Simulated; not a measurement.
Space group Pm-3m (No. 221). a = 3.575 Å, b = 3.575 Å, c = 3.575 Å, α = 90.00°, β = 90.00°, γ = 90.00°
```tsv
atom	site	symmetry	x	y	z
Li	1b	m-3m	0.5000	0.5000	0.5000
Pb	1a	m-3m	0.0000	0.0000	0.0000
```

Equation of state of this LiPb structure (not necessarily the ground state), with shape and atoms relaxed at each volume where symmetry leaves them free. It has no gap at any of these volumes. All numbers below come from DFT PBE, scalar-relativistic, plane waves, PAW.

Cutoff 420 eV; k points 12×12×12 on the computed 2-atom cell (Γ-centred); Gaussian smearing, width 0.10 eV; no spin polarisation.

```
V (Å³/atom) E − E(largest V) (meV/atom) P (GPa)
     20.105                        21.86     5.45
     20.790                         2.28     3.74
     21.476                       -10.47     2.28
     22.161                       -17.44     1.05
     22.847                       -19.55     0.00
     23.532                       -17.53    -0.89
     24.217                       -11.99    -1.66
     25.131                         0.00    -2.51
```

Task: Fit a third-order Birch–Murnaghan equation to E(V).

Result: V0 = 22.83 Å³/atom, B0 = 32 GPa, B0' = 4.5.

Spin-orbit coupling is left out, which matters for the bands of heavy elements.

Wall time of the runs with 2 atoms in the input, where recorded: PBE cell relaxation, 8.7 s on one thread of AMD EPYC 9R45 (Zen 5); PBE fixed-volume relaxation (7 runs), 9.3 to 13 s each on one thread (processor not recorded). Each time covers all that its run computed. Some hosts were shared, so the times are rough. The program was a development build.
